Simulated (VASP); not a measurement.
Crystal: LaF3.

```
CELL_PARAMETERS angstrom
4.12297 0.00000 0.00000
-2.06148 3.57059 0.00000
0.00000 0.00000 7.28085
ATOMIC_POSITIONS crystal
La 0.66667 0.33333 0.75000
La 0.33333 0.66667 0.25000
F 0.33333 0.66667 0.92003
F 0.66667 0.33333 0.42003
F 0.00000 0.00000 0.25000
F 0.00000 0.00000 0.75000
F 0.33333 0.66667 0.57997
F 0.66667 0.33333 0.07997
```

Measurements of this composition are mostly on another form, of space group No. 165.

Base run:

* Program: VASP 6.6.1
* Functional: PBEsol
* Potentials or basis: VASP PAW PBE potentials, release 64 (La, F)
* Cutoff: 700 eV
* k mesh: 6 × 6 × 4
* Occupations: gaussian, width 0.02 eV
* Spin: no spin polarisation

Its results: band gap on the k mesh 6.20 eV, indirect (least direct gap 6.29 eV); pressure -0.1 GPa.

The run is repeated on the same cell with these changes: functional from PBEsol to r2SCAN; cutoff from 700 eV to 520 eV. What comes out?

Band gap on the k mesh 6.99 eV, indirect (least direct gap 7.08 eV); pressure 2.6 GPa.

r2SCAN gives the wider gap, since meta-GGAs in the generalised Kohn-Sham scheme recover part of the derivative discontinuity.

Caveats: the PAW data sets were made with another functional, which shifts forces and pressure a little; spin-orbit coupling is left out, which moves the levels of the heavy elements.

A k mesh can miss the band edges.

Wall-clock times with 8 atoms in the input: PBEsol single point, 3.8 min; r2SCAN single point, 11 min. They ran on one MPI rank of Intel Xeon 6975P-C (Granite Rapids). Launch command: `mpirun -np 1 vasp_std > vasp.out`. Each time covers all that its run computed. The hosts were shared with other jobs.
